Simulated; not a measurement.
**Debugging a calculation of Ta2Si**

Intended: Ta2Si, PBE, plane waves and PAW. The input:

```yaml
crystal:
  lattice:
    - [-3.0877629443, 3.0877629443, 2.5236412193]
    - [3.0877629443, -3.0877629443, 2.5236412193]
    - [3.0877629443, 3.0877629443, -2.5236412193]
  atoms:
    - { symbol: Ta, position: [2.0775, 1.0103, 2.5236] }
    - { symbol: Ta, position: [-1.0103, 2.0775, 2.5236] }
    - { symbol: Ta, position: [1.0103, 2.0775, 0.0] }
    - { symbol: Ta, position: [4.098, 1.0103, 0.0] }
    - { symbol: Si, position: [0.0, 0.0, 1.2618] }
    - { symbol: Si, position: [0.0, 0.0, 3.7855] }
basis:
  ecutwfc: 420
kpoints:
  mp_grid: { grid: [6, 6, 6] }
hamiltonian:
  xc: pbe
scf:
  occupations: { method: gaussian, width: 0.1 }
  max_iter: 51
output:
  forces: true
  stress: true
  eigenvalues: true
```

Command:

```bash
dft run input.yaml --threads 1 --pin off --max-ram 2560MiB --backend cpu --events-out ev --progress --plain --runs-dir out
```

The program printed (HF is the Harris–Foulkes energy, dr2 the density residual in eV):

```text
Pseudopotential: Ta, paw, valence charge 13, recommended cutoff 420 eV (normal)
Pseudopotential: Si, paw, valence charge 4, recommended cutoff 420 eV (normal)
Crystal: 6 atoms, lattice volume = 96.244 Å³
Basis set: ecut = 420 eV, 1945 PW (Γ), exchange–correlation on 72×72×72 points (8 copies of the dense FFT grid, shifted against one another)
Bands: 36, of which v1, the nominal top of the filled ones, is band 30 counted from 1 (29 counted from 0)
Symmetry: 1 space group operations
Space group: P1 (ITA 1), of the structure as read, at distance tolerance 4.6e-5 Å
k-points: 112 of 216 (time reversal used)
Initial density: superposition of atomic densities, corrected by the library's trained network
SCF iter   1: HF=-94889.991607 eV  Δρ=7.14e0  dr2=7.97e4
SCF iter   2: HF=-48151.603992 eV  Δρ=3.50e0  dr2=1.39e4
SCF iter   3: HF=-40048.876194 eV  Δρ=1.48e0  dr2=3.83e3
SCF iter   4: HF=-39009.559745 eV  Δρ=8.25e-1  dr2=1.40e3
   ...
SCF iter  13: HF=-38619.284015 eV  Δρ=4.79e-5  dr2=3.03e-6
SCF iter  14: HF=-38619.284015 eV  Δρ=2.04e-5  dr2=7.28e-7
SCF iter  15: F=-38619.284015 eV  HF=-38619.284015 eV  Δρ=5.58e-6  dr2=3.42e-8
SCF 1 converged in 15 iterations: F = -38619.284015 eV  dr2 = 3.42e-8
SCF converged after 15 iterations
Free energy (F): -38619.284015 eV
E sigma→0 (E₀):  -38619.279249 eV
Entropy (-TS):   -0.009533 eV (-1.589 meV/atom)
Fermi energy:    16.376777 eV
--- Forces (eV/Å), atoms counted from 1 ---
  atom   1  Ta -2858.98447213  2974.32240587   299.20016561
  atom   2  Ta  2962.75183231 -2877.42187389  -327.70613038
  atom   3  Ta  3146.60519718 -2783.30491427  -379.44664264
  atom   4  Ta -2810.81059028  3147.23597123   265.13846765
  atom   5  Si  -106.34518038  -105.02869313    25.46676056
  atom   6  Si  -333.21627882  -355.80291970   117.34808899
--- Stress (GPa, compression-positive) ---
     5548.429883   -3805.979567   -1048.547587
    -3805.979568    5604.010625     -44.228610
    -1048.547571     -44.228597     445.306822
  P = ⅓ Tr σ = 3865.9158 GPa (38659.158 kbar)
```

Problem. Which fault does the input hold?
A. Cartesian positions typed as fractional ones
B. A charge on a gapped cell under fixed occupations
C. Fixed occupations on a metal
D. A key that the program doesn't know
E. Lattice vectors in bohr read as angstrom

Solution. A. The positions, taken modulo the cell, no longer form the crystal. The cure is fractional positions.

The change to the input (which also takes the mesh and iteration limit of the reference run):

```diff
 crystal:
   atoms:
-    - { symbol: Ta, position: [2.0775, 1.0103, 2.5236] }
-    - { symbol: Ta, position: [-1.0103, 2.0775, 2.5236] }
-    - { symbol: Ta, position: [1.0103, 2.0775, 0.0] }
-    - { symbol: Ta, position: [4.098, 1.0103, 0.0] }
-    - { symbol: Si, position: [0.0, 0.0, 1.2618] }
-    - { symbol: Si, position: [0.0, 0.0, 3.7855] }
+    - { symbol: Ta, position: [0.66359321, 0.83640679, 0.5] }
+    - { symbol: Ta, position: [0.83640679, 0.33640679, 0.17281358] }
+    - { symbol: Ta, position: [0.33640679, 0.16359321, 0.5] }
+    - { symbol: Ta, position: [0.16359321, 0.66359321, 0.82718642] }
+    - { symbol: Si, position: [0.25, 0.25, 0.0] }
+    - { symbol: Si, position: [0.75, 0.75, 0.0] }
 kpoints:
-  mp_grid: { grid: [6, 6, 6] }
+  mp_grid: { grid: [10, 10, 10] }
 scf:
-  max_iter: 51
```

The mended run converges, with a pressure of 2.79 GPa, a largest force of 0.073 eV/Å, no gap. The faulty run's energy lay 397 eV per atom higher.

The mended run took 19 s on 1 thread of Intel(R) Xeon(R) Processor @ 2.70GHz (shared host), peak memory 0.54 GiB.